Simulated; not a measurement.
Input, command and steps of a relaxation.

```yaml
crystal:
  lattice:
    - [5.4279, 0.0, 0.0]
    - [0.0, 6.1834, 0.0]
    - [0.0, 0.0, 2.9685]
  atoms:
    - { symbol: As, position: [0.17, 0.3666, 0.0] }
    - { symbol: As, position: [0.83, 0.6334, 0.0] }
    - { symbol: As, position: [0.67, 0.1334, 0.5] }
    - { symbol: As, position: [0.33, 0.8666, 0.5] }
    - { symbol: Ru, position: [0.0, 0.0, 0.0] }
    - { symbol: Ru, position: [0.5, 0.5, 0.5] }
basis:
  ecutwfc: 420
kpoints:
  mp_grid: { grid: [8, 6, 12] }
hamiltonian:
  xc: pbe
scf:
  occupations: { method: gaussian, width: 0.02 }
output:
  forces: true
  stress: true
  eigenvalues: true
relax:
  adjacent_minimum: "off"
  f_tol: 0.01
  max_steps: 40
```

```bash
dft run input.yaml --threads 1 --pin off --max-ram 2560MiB --backend cpu --events-out ev --progress --plain --runs-dir out
```

Method: DFT PBE, scalar-relativistic, plane waves, PAW.

Of 3 frames 3 are shown, positions in Å and forces in eV/Å; the SCF threshold varies from step to step.

```xyz
6
Lattice="5.4279 0.0000 0.0000 0.0000 6.1834 0.0000 0.0000 0.0000 2.9685" Properties=species:S:1:pos:R:3:forces:R:3 pbc="T T T" step=1 free_energy_over_end_meV_per_atom=0.48
As    0.9227    2.2668    0.0000   -0.0313   -0.1562    0.0000
As    4.5052    3.9166    0.0000    0.0313    0.1562    0.0000
As    3.6367    0.8249    1.4843   -0.0313    0.1562    0.0000
As    1.7912    5.3585    1.4843    0.0313   -0.1562    0.0000
Ru    0.0000    0.0000    0.0000    0.0000    0.0000    0.0000
Ru    2.7140    3.0917    1.4843    0.0000    0.0000    0.0000
6
Lattice="5.4279 0.0000 0.0000 0.0000 6.1834 0.0000 0.0000 0.0000 2.9685" Properties=species:S:1:pos:R:3:forces:R:3 pbc="T T T" step=2 free_energy_over_end_meV_per_atom=0.01
As    0.9206    2.2569    0.0000    0.0078    0.0174    0.0000
As    4.5073    3.9265    0.0000   -0.0078   -0.0174    0.0000
As    3.6346    0.8348    1.4843    0.0078   -0.0174    0.0000
As    1.7933    5.3486    1.4843   -0.0078    0.0174    0.0000
Ru    0.0000    0.0000    0.0000    0.0000    0.0000    0.0000
Ru    2.7140    3.0917    1.4843    0.0000    0.0000    0.0000
6
Lattice="5.4279 0.0000 0.0000 0.0000 6.1834 0.0000 0.0000 0.0000 2.9685" Properties=species:S:1:pos:R:3:forces:R:3 pbc="T T T" step=3 free_energy_over_end_meV_per_atom=0.00
As    0.9210    2.2579    0.0000    0.0001    0.0000    0.0000
As    4.5069    3.9255    0.0000   -0.0001    0.0000    0.0000
As    3.6350    0.8338    1.4843    0.0001    0.0000    0.0000
As    1.7929    5.3496    1.4843   -0.0001    0.0000    0.0000
Ru    0.0000    0.0000    0.0000    0.0000    0.0000    0.0000
Ru    2.7140    3.0917    1.4843    0.0000    0.0000    0.0000
```

The PBE relaxation behind this (6 atoms in its input) needed 1.9 min of wall time on one thread (processor not recorded). The program was a development build.
